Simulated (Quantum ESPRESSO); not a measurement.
KNbO3: zone-centre phonons and dielectric response under several settings

```xyz
5
Lattice="4.0292 0.0000 0.0000 0.0000 4.0292 0.0000 0.0000 0.0000 4.0292" Properties=species:S:1:pos:R:3 pbc="T T T"
Nb    2.0146    2.0146    2.0146
K     0.0000    0.0000    0.0000
O     2.0146    2.0146    0.0000
O     2.0146    0.0000    2.0146
O     0.0000    2.0146    2.0146
```

Measurements of this composition are mostly on another form, of space group No. 38.

All runs used Quantum ESPRESSO 7.5; k mesh 6 × 6 × 6, shifted; no spin polarisation; cutoff 1143 eV; occupations smeared at first, fixed for the response.

```tsv
level	potentials	geometry	volume (Å³/atom)	pressure (GPa)	lowest optical mode without the field (cm⁻¹)	highest optical mode without the field (cm⁻¹)	highest mode with the field (cm⁻¹)	ε∞ (mean)	Born charge of atom 1 (e)
PBEsol	PseudoDojo 0.4.1 SR PBEsol standard	relaxed cell	?	0.0	?	?	?	?	?
RPBE	PseudoDojo 0.4.1 SR PBE standard	given cell, atoms relaxed	13.08	3.0	242i	466	750	6.30	9.61
BLYP	PseudoDojo 0.4.1 SR PBE standard	given cell, atoms relaxed	13.08	4.4	201i	482	767	6.30	9.58
```

Q: What stands in the row left open?

A: Volume 12.65 Å³/atom; lowest optical mode without the field 184i cm⁻¹; highest optical mode without the field 488 cm⁻¹; highest mode with the field 784 cm⁻¹; ε∞ 6.34; Born charge of atom 1 9.53 e.

Values marked i are imaginary: the cell is unstable against those modes at that level, or the meshes are too thin.

Caveats: some modes are imaginary; the potentials were made for another functional, which shifts forces and pressure (some runs); the cell is more than 3 GPa from zero pressure, which shifts response properties (some runs).

For the row left open. Caveat: some modes are imaginary.

Wall-clock times: PBEsol phonon run, 11 min on one thread of Intel Xeon 6975P-C (Granite Rapids); BLYP phonon run, 14 min on one thread of Intel Xeon Platinum 8375C (Ice Lake); RPBE phonon run, 17 min on one thread of Arm Neoverse V2. Each time covers all that its run computed. The hosts were shared with other jobs.
